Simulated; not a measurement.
A plane-wave DFT run (scalar-relativistic PAW potentials unless the input names others): input and command.

```yaml
crystal:
  lattice:
    - [3.98018784, 0.0, 0.0]
    - [-1.99009392, 3.2985108, 0.0]
    - [0.0, 0.0, 5.24491443]
  atoms:
    - { symbol: Ta, position: [0.5, 0.0, 0.0] }
    - { symbol: Ta, position: [0.5, 0.5, 0.6666666667] }
    - { symbol: Ta, position: [0.0, 0.5, 0.3333333333] }
    - { symbol: Si, position: [0.1592827538, 0.3185655076, 0.0] }
    - { symbol: Si, position: [0.8407172462, 0.1592827538, 0.6666666667] }
    - { symbol: Si, position: [0.6814344924, 0.8407172462, 0.3333333333] }
    - { symbol: Si, position: [0.8407172462, 0.6814344924, 0.0] }
    - { symbol: Si, position: [0.1592827538, 0.8407172462, 0.6666666667] }
    - { symbol: Si, position: [0.3185655076, 0.1592827538, 0.3333333333] }
basis:
  ecutwfc: 420
kpoints:
  mp_grid: { grid: [12, 12, 6] }
hamiltonian:
  xc: pbesol
scf:
  occupations: { method: gaussian, width: 0.15 }
  max_iter: 80
output:
  forces: true
  eigenvalues: true
  stress: true
```

```bash
dft run input.yaml --threads 2 --pin off --max-ram 5120MiB --backend cpu --events-out ev --progress --plain --runs-dir out
```

Abridged log:
```
Basis set: ecut = 420 eV, 1357 PW (Γ), exchange–correlation on 54×54×72 points (8 copies of the dense FFT grid, shifted against one another)
Bands: 41, of which v1, the nominal top of the filled ones, is band 32 counted from 1 (31 counted from 0)
Symmetry: 4 space group operations
k-points: 172 of 864 (time reversal used)
SCF iter   1: F=—  HF=-33106.422282 eV  |F-HF|=—  |Δ(HF+E_count)|=         —  Δρ=7.57e-2  dr2=4.49e0  ethr=1.77e-3  ⟨swp⟩=10.2  Hψ=39391  notcnv=0  defer=13
SCF iter   2: F=—  HF=-33105.230145 eV  |F-HF|=—  |Δ(HF+E_count)|=    1.19e0  Δρ=4.30e-2  dr2=1.37e0  ethr=1.77e-3  ⟨swp⟩=2.9  Hψ=12580  notcnv=0  defer=398
SCF iter   3: F=—  HF=-33104.699245 eV  |F-HF|=—  |Δ(HF+E_count)|=   5.31e-1  Δρ=4.22e-3  dr2=7.54e-3  ethr=1.77e-3  ⟨swp⟩=3.0  Hψ=12116  notcnv=0  defer=398
SCF iter   4: F=—  HF=-33104.696190 eV  |F-HF|=—  |Δ(HF+E_count)|=   3.06e-3  Δρ=5.40e-4  dr2=1.02e-4  ethr=1.20e-5  ⟨swp⟩=2.4  Hψ=13301  notcnv=0  defer=393
SCF iter   5: F=—  HF=-33104.696153 eV  |F-HF|=—  |Δ(HF+E_count)|=   3.72e-5  Δρ=4.97e-5  dr2=1.05e-6  ethr=1.61e-7  ⟨swp⟩=2.2  Hψ=10619  notcnv=0  defer=393
SCF iter   6: F=—  HF=-33104.696360 eV  |F-HF|=—  |Δ(HF+E_count)|=   2.08e-4  Δρ=7.47e-6  dr2=2.32e-8  ethr=1.59e-10  ⟨swp⟩=14.8  Hψ=39376  notcnv=0
SCF iter   7: F=-33104.696360 eV  HF=-33104.696360 eV  |F-HF|=4.95e-10  |Δ(HF+E_count)|=   7.39e-9  Δρ=9.66e-7  dr2=6.44e-10  ethr=3.69e-11  ⟨swp⟩=2.3  Hψ=22197  notcnv=0
SCF 1 converged in 7 iterations: F = -33104.696360 eV  dr2 = 6.44e-10
SCF converged after 7 iterations
Free energy (F): -33104.696360 eV
Harris-Foulkes:  -33104.696360 eV  (|F-HF|=4.95e-10)
Internal energy: -33104.674364 eV  (E = F + TS)
E sigma→0 (E₀):  -33104.685362 eV
Entropy (-TS):   -0.021997 eV (-2.444 meV/atom)
Fermi energy:    29.095608 eV
--- Forces (eV/Å), atoms counted from 1 ---
  atom   1  Ta     0.00000000     0.00000000     0.00000000
  atom   2  Ta     0.00000000     0.00000000     0.31688131
  atom   3  Ta     0.00000000     0.00000000    -0.31688131
  atom   4  Si     0.00000000     0.25946065     0.00000000
  atom   5  Si    -0.29457865     0.96352078     0.90766925
  atom   6  Si    -0.29457865    -0.96352078    -0.90766925
  atom   7  Si     0.00000000    -0.25946065     0.00000000
  atom   8  Si     0.29457865    -0.96352078     0.90766925
  atom   9  Si     0.29457865     0.96352078    -0.90766925
--- Stress (GPa, compression-positive) ---
      374.076082       0.000000       0.000000
        0.000000     430.658950       0.000000
        0.000000       0.000000     493.851284
  P = ⅓ Tr σ = 432.8621 GPa (4328.621 kbar)
```

Task: The run was meant for a cell not far from equilibrium. What should be changed?

Result: The fault is a lattice far too small (lattice vectors times 0.800). Setting it back cures it. The run converged all the same, with an energy at zero smearing 5.4 eV/atom above the reference's, pressure 432.86 GPa, largest force 1.356 eV/Å, no gap on the mesh, so convergence alone doesn't show that an input is right. A reference run of the cell with lattice vectors 4.9752 0.0000 0.0000; -2.4876 4.1231 0.0000; 0.0000 0.0000 6.5561 Å and the atoms in their places converged with pressure -7.02 GPa, largest force 0.247 eV/Å, no gap on the mesh.

The run took 98 s on 2 threads of AMD EPYC (Zen 3), on a shared host, peak memory 0.62 GiB.